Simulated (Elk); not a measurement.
## BN: equation of state with LDA

**What was measured.**

From “Effect of nanostructuration on compressibility of cubic BN”, 2012, arxiv:1208.3664, for a bulk crystal of BN at 300 K: bulk modulus 395 ± 2 GPa.

BN:

```
N B
1.0
     0.00000    1.81300    1.81300
     1.81300    0.00000    1.81300
     1.81300    1.81300    0.00000
N B
1 1
Direct
  0.25000 0.25000 0.25000
  0.00000 0.00000 0.00000
```

The cell is a database's computed one.

- Program: Elk 11.2.3 (patched build)
- Task: equation of state
- Functional: LDA
- Potentials or basis: APW+lo converged
- rgkmax: 10
- k mesh: 13 × 13 × 13
- Occupations: fermi-dirac, width 0.05 eV
- Spin: no spin polarisation

```json
{
  "Equilibrium volume": "5.74 Å³/atom",
  "Bulk modulus": "403 GPa",
  "Pressure derivative of the bulk modulus": "3.7"
}
```

Energy against volume, from the lowest point:
```
volume (Å³/atom)  energy (meV/atom)
           5.602               4.39
           5.721               0.00
           5.840               1.94
           5.959               9.63
           6.078              22.54
           6.198              40.19
           6.317              62.15
```

All runs of the series together: 24 min on 4 threads of Arm Neoverse V2, with other jobs on the host.

A measured bulk modulus of BN is 395 GPa (300 K; quoted in “Effect of nanostructuration on compressibility of cubic BN”, 2012, arxiv:1208.3664); the calculated 403 GPa misses it by +2.0 %. The fit is for a static lattice scaled at fixed shape and fixed fractional positions.
